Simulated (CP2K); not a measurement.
Nb3Au:

```
CELL_PARAMETERS angstrom
5.21500 0.00000 0.00000
0.00000 5.21500 0.00000
0.00000 0.00000 5.21500
ATOMIC_POSITIONS crystal
Au 0.50000 0.50000 0.50000
Au 0.00000 0.00000 0.00000
Nb 0.00000 0.50000 0.25000
Nb 0.00000 0.50000 0.75000
Nb 0.50000 0.25000 0.00000
Nb 0.75000 0.00000 0.50000
Nb 0.50000 0.75000 0.00000
Nb 0.25000 0.00000 0.50000
```

```yaml
Program: CP2K 2026.2
Task: single point
Functional: PBE
Potentials_or_basis: POTENTIAL_UZH Au GTH-PBE-q11, Nb GTH-PBE-q13; TZVP-MOLOPT-PBE-GTH basis
Density_cutoff: 6803 eV
k_mesh: 5 × 5 × 5
Occupations: fermi-dirac, width 0.05 eV
Spin: no spin polarisation
```

On this cell: pressure 5.4 GPa; largest force zero by symmetry; band gap on the k mesh none (metal or under the smearing width).

The same run follows on a disturbed copy (atoms moved at random, drawn with an rms of 0.05 Å):

```
CELL_PARAMETERS angstrom
5.21500 0.00000 0.00000
0.00000 5.21500 0.00000
0.00000 0.00000 5.21500
ATOMIC_POSITIONS crystal
Au 0.49465 0.50225 0.49394
Au 0.99785 0.00243 0.99379
Nb 0.00169 0.50504 0.24060
Nb 0.00734 0.49176 0.74278
Nb 0.50343 0.24737 0.01591
Nb 0.74076 0.00427 0.50261
Nb 0.49987 0.75484 0.00398
Nb 0.24776 0.99606 0.49584
```

Task: What does the disturbed cell give?

Result: The energy (extrapolated to zero smearing) moves by +9.6 meV/atom; pressure 5.7 GPa; largest force 0.713 eV/Å; band gap on the k mesh none (metal or under the smearing width).

Forces in eV/Å, atoms in the order of the input:
```
Au   0.387 -0.061  0.595
Au   0.100 -0.167  0.127
Nb  -0.243  0.005  0.191
Nb  -0.302  0.211  0.079
Nb  -0.194  0.303 -0.526
Nb   0.438 -0.117 -0.078
Nb   0.047 -0.347 -0.420
Nb  -0.234  0.173  0.031
```

Stress tensor (GPa, compression positive):
```
 5.70 -0.50 -0.03
-0.50  6.11 -0.04
-0.03 -0.04  5.34
```

Caveats: the basis of atomic orbitals isn't converged, which shifts pressures, moduli and gaps.

Timing: of two timed runs behind this (PBE single point; inputs of 8 atoms), the shorter took 1.7 min of wall time and the longer 2.9 min, on 2 MPI ranks of Arm Neoverse V1. Launch command: `OMP_NUM_THREADS=1 mpirun -n 2 cp2k.psmp -i nb3au_scf.inp -o nb3au_scf.out`. The hosts were shared, so the times are rough.
